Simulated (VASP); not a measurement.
Crystal: In2Au.

```xyz
3
Lattice="0.0000 3.2510 3.2510 3.2510 0.0000 3.2510 3.2510 3.2510 0.0000" Properties=species:S:1:pos:R:3 pbc="T T T"
Au    0.0000    0.0000    0.0000
In    4.8765    4.8765    4.8765
In    1.6255    1.6255    1.6255
```

| Property | Result |
| --- | --- |
| Program | VASP 6.6.1 |
| Task | relaxation of cell and atoms |
| Functional | PBE |
| Potentials or basis | VASP PAW PBE potentials, release 64 (Au_GW, In_d_GW) |
| Cutoff | 630 eV |
| k mesh | 7 × 7 × 7 |
| Occupations | fermi-dirac, width 0.05 eV |
| Spin | no spin polarisation |

At the start: pressure 5.8 GPa; volume 22.91 Å³/atom.

Where does the relaxation end?

Over 3 steps the energy falls by 36.7 meV/atom and the volume is 25.06 Å³/atom (+9.4 %); space group Fm-3m (No. 225, to 0.05 Å).

The path:
```tsv
step	energy change (eV)	largest force (eV/Å)	pressure (GPa)	volume (Å³)
1	0.0000	0.0000	5.82	68.72
2	-0.1001	0.0000	-1.45	77.33
3	-0.1101	0.0000	0.01	75.18
```

Final structure:
```yaml
crystal:
  lattice:
    - [0.00000, 3.34990, 3.34990]
    - [3.34990, 0.00000, 3.34990]
    - [3.34990, 3.34990, 0.00000]
  atoms:
    - { symbol: Au, position: [0.00000, 0.00000, 0.00000] }
    - { symbol: In, position: [0.75000, 0.75000, 0.75000] }
    - { symbol: In, position: [0.25000, 0.25000, 0.25000] }
```

The PBE cell relaxation behind this (3 atoms in its input) took 4.1 min of wall time on one MPI rank of Intel Xeon Platinum 8259CL (Skylake/Cascade Lake). Launch command: `mpirun -np 1 vasp_std > vasp.out`. The host was shared, so the time is rough.
